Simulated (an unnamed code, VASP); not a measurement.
Two plane-wave programs on V2H

```
V H
1.0
     2.21722   -1.47620   -0.03219
     2.21722    1.47620   -0.03219
    -0.48901    0.00000    4.42678
V H
2 1
Direct
  0.77026 0.77026 0.73214
  0.22974 0.22974 0.26786
  0.50000 0.50000 0.00000
```

Alike in both runs: task single point; functional PBE; k mesh 14 × 14 × 8; occupations gaussian, width 0.15 eV; no spin polarisation.

|  | VASP | unnamed code |
| --- | --- | --- |
| version | VASP 6.6.1 | unnamed code |
| potentials or method | VASP PAW PBE potentials, release 64 (V_sv, H) | scalar-relativistic, plane waves, PAW |
| plane-wave cutoff (eV) | 520 | 420 |
| valence electrons in the cell | 27 | 27 |

The unnamed code gave:

* gap on the k mesh at the Fermi level (eV): none
* pressure (GPa): 0.0
* largest component of the traceless stress (GPa): 0.12
* rms of the force components (eV/Å): 0.001

Q: Estimate VASP's values.

A: gap on the k mesh at the Fermi level (eV): none; pressure (GPa): 0.1; largest component of the traceless stress (GPa): 0.20; rms of the force components (eV/Å): 0.004.

Atom by atom the forces differ by 0.003 eV/Å (rms over components). A gap of «none» marks a metal or a gap that the smearing closes. The functional is the same, so the differences come from potentials, cutoffs and numerics.

Run times:

|  | VASP | unnamed code |
| --- | --- | --- |
| wall time | not given | 12 s |
| run on | 1 core | 1 thread |
| processor | Intel Xeon Platinum 8488C (Sapphire Rapids) | Arm Neoverse V2 |
| launch command | `mpirun -np 1 vasp_std > vasp.out` | `dft run input.yaml --threads 1 --pin off --max-ram 2560MiB --backend cpu --events-out ev --progress --plain --runs-dir out` |

Each time is that of a single run on a shared host, so it is rough. A time includes anything else that the run computed. The unnamed code was a development build.
